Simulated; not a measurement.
# GdCdPd: what a change of scf.algorithm, hamiltonian.hubbard does

All numbers are calculated (r2SCAN, collinear spin, no spin-orbit coupling; PAW set soft_2, 500 eV, k-mesh 8×6×6), not measured. These are the settings of the reference run.

Cell:

```cif
data_structure
_symmetry_space_group_name_H-M 'P 1'
_symmetry_Int_Tables_number 1
_cell_length_a 3.9888
_cell_length_b 7.5692
_cell_length_c 7.5692
_cell_angle_alpha 120.002
_cell_angle_beta 90.000
_cell_angle_gamma 90.000
_cell_volume 197.91
loop_
_atom_site_label
_atom_site_type_symbol
_atom_site_fract_x
_atom_site_fract_y
_atom_site_fract_z
_atom_site_occupancy
Cd1 Cd 0.00000 0.25340 0.00005 1
Cd2 Cd 0.00000 0.74670 0.74670 1
Cd3 Cd 0.00000 0.00005 0.25340 1
Gd1 Gd 0.50000 0.59308 0.00005 1
Gd2 Gd 0.50000 0.40702 0.40702 1
Gd3 Gd 0.50000 0.00005 0.59308 1
Pd1 Pd 0.00000 0.66672 0.33339 1
Pd2 Pd 0.00000 0.33339 0.66672 1
Pd3 Pd 0.50000 0.00006 0.00006 1
```

The reference run of this cell is solved again as a single point with these keys changed:

| key | reference run | changed run |
| --- | --- | --- |
| scf.algorithm | not typed | density_mixing |
| hamiltonian.hubbard | not typed | {sites: [{species: Pd, l: d, u_eff: 5.0}], double_counting: fll} |

Does this change matter?



```
               quantity  reference run  changed run
         pressure (GPa)            0.0          1.4
   largest force (eV/Å)           0.00         0.07
   gap on the mesh (eV)           0.00         0.00
moment of the cell (μB)          22.57        22.59
```

The Hamiltonian isn't the same, so energies aren't compared. It took 27 iterations.

Caveats: the reference run: Gd without a U keeps its half-filled shell, but its 4f levels lie too near the Fermi level; the reference run: open f or d shells may hold a state above the lowest; a single point, atoms not relaxed again; a change of U can also leave the f or d shell in another state.

Of two timed runs behind this (inputs of 9 atoms), the shorter took 6.6 min of wall time and the longer 24 min, on 8 threads of Arm Neoverse N1. For example: r2SCAN cell relaxation, 24 min. Launch command: `dft run input.yaml --threads 8 --pin off --max-ram 14336MiB --backend cpu --events-out ev --progress --plain --runs-dir out`. The hosts were shared, and the program was a development build.
